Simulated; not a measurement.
**Trigonal deformation path in RbPbCl₃**

Computed with an electronic-structure code, DFT PBE+D3(BJ), scalar-relativistic, plane waves, PAW. The runs took a 420 eV cutoff, a Γ-centred 6×6×6 mesh and Gaussian smearing (0.05 eV). Spin–orbit coupling is left out, which can shift energies with elements as heavy as these. No spin polarisation. Energies are free energies at this smearing, counted from the undisturbed cell; pressure is positive in compression.

Reference structure (relaxed at this level; it needn't be the usual structure):

```
CELL_PARAMETERS angstrom
5.64099 0.00000 0.00000
0.00000 5.64099 0.00000
0.00000 0.00000 5.64099
ATOMIC_POSITIONS crystal
Rb 0.50000 0.50000 0.50000
Pb 0.00000 0.00000 0.00000
Cl 0.50000 0.00000 0.00000
Cl 0.00000 0.50000 0.00000
Cl 0.00000 0.00000 0.50000
```

At fixed volume and fractional coordinates, lengths along (0.577, 0.577, 0.577) are scaled against those across it; ρ is that ratio over its starting value.

```
    ρ  ΔE (meV/atom)
0.500          523.6
0.600          237.1
0.710           90.8
0.850           17.5
0.930            3.3
1.000            0.0
1.080            3.5
1.200           20.5
1.410           84.3
1.700          258.0
2.000          547.0
```

Symmetry holds off the tilts and polar distortions that many cubic perovskites undergo.

Cost: 11 runs of about 3.4 core-minutes in all, on Intel Xeon Processor @ 2.50GHz (Skylake/Cascade Lake) (shared hosts).